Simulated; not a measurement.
The calculation used DFT PBE, scalar-relativistic, plane waves, PAW. Settings: cutoff 420 eV, Γ-centred meshes no coarser than 0.19 Å⁻¹ for metals and 0.3 Å⁻¹ for insulators (2π included), Gaussian smearing.

All energies are static (0 K, no zero-point motion). The comparison covers the computed candidates alone. For metals, differences of a few meV/atom aren't resolved. No run is spin-polarised.

4 distinct structures were compared, and only named types are asked about.

Question: Which is lower for Be2Cr, the Cu2Sb or the cubic Laves (C15) structure, and by how much?

Answer: The cubic Laves (C15) structure, by 206 meV/atom. It takes 8.8 Å³/atom against 9.0.

Question: Which is lower for Be2Cr, the hexagonal Laves (C14) or the Cu2Sb structure, and by how much?

Answer: The hexagonal Laves (C14) structure, by 209 meV/atom. It takes 8.8 Å³/atom against 9.0.

Run times: 6 of the runs behind this (PBE cell relaxation) took 10 to 89 s of wall time each (median 25 s), on one thread of Arm Neoverse V1 or Intel Xeon 6975P-C (Granite Rapids), where recorded. Some shared hosts; development build.
